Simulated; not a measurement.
**Relaxing PtCl2**

Level of theory: DFT PBE, scalar-relativistic, plane waves, PAW. Cutoff 420 eV, Γ-centred k mesh, Gaussian smearing, no spin polarisation in the final step.

The start is a database structure of PtCl2, space group R-3m (No. 166).

```
Pt Cl
1.0
     6.61948    3.82176    3.02758
    -6.61948    3.82176    3.02758
     0.00000   -7.64351    3.02758
Pt Cl
6 12
Cartesian
  0.0000 1.9375 7.6977
  1.6779 -0.9687 7.6977
  -1.6779 -0.9687 7.6977
  1.6779 0.9687 1.3851
  0.0000 -1.9375 1.3851
  -1.6779 0.9687 1.3851
  1.6326 -4.8158 3.0276
  -4.9869 0.9940 3.0276
  3.3543 3.8218 3.0276
  4.9869 0.9940 3.0276
  -1.6326 -4.8158 3.0276
  -3.3543 3.8218 3.0276
  1.6380 -0.9457 2.6927
  0.0000 1.8914 2.6927
  -1.6380 -0.9457 2.6927
  1.6380 0.9457 6.3900
  -1.6380 0.9457 6.3900
  0.0000 -1.8914 6.3900
```

Steps on the 6×6×6 mesh (18 atoms). 5 of 16 steps are shown, and the free energy counts from the last. Trial steps that were taken back and renewals of the plane-wave basis can be among the rows.

| step | ΔF (meV/atom) | V (Å³/atom) | P (GPa) | largest force component (eV/Å) |
| --- | --- | --- | --- | --- |
| 1 | 13.3 | 25.53 | 1.55 | 0.127 |
| 2 | 2.9 | 28.96 | 0.57 | 0.113 |
| 4 | 1.8 | 30.53 | -0.04 | 0.031 |
| 9 | 0.7 | 30.85 | 0.04 | 0.003 |
| 16 | 0.0 | 32.24 | 0.01 | 0.005 |

A final relaxation ran on a 6×6×6 mesh. The relaxed crystal, R-3m (No. 166):

Space group R-3m:H (No. 166). a = 13.780 Å, b = 13.780 Å, c = 10.586 Å, α = 90.00°, β = 90.00°, γ = 120.00°
| atom | site | symmetry | x | y | z |
| --- | --- | --- | --- | --- | --- |
| Pt | 18h | .m | 0.0816 | 0.1633 | 0.8694 |
| Cl | 18f | .2 | 0.9052 | 0.5719 | 0.3333 |
| Cl | 18h | .m | 0.0796 | 0.9204 | 0.2546 |

```yaml
Volume_per_atom: 32.2 Å³
Density: 4.6 g/cm³
Energy_over_the_elements: -0.431 eV/atom
Gap_on_the_6×6×6_mesh: 1.80 eV
```

Energies over the elements count from the elements' standard structures at the same level (Cl₂ as a molecule), with no empirical corrections.

The final run used a 6×6×6 mesh on its 18-atom cell and 0.02 eV smearing. Weakly bound directions are ill-defined at this level, which has no dispersion term. Spin–orbit coupling is left out.

Symmetry constrained the relaxation, so the result can be a saddle point.

Cost: 3 runs of about 50 core-minutes in all, on Arm Neoverse V1 (shared hosts).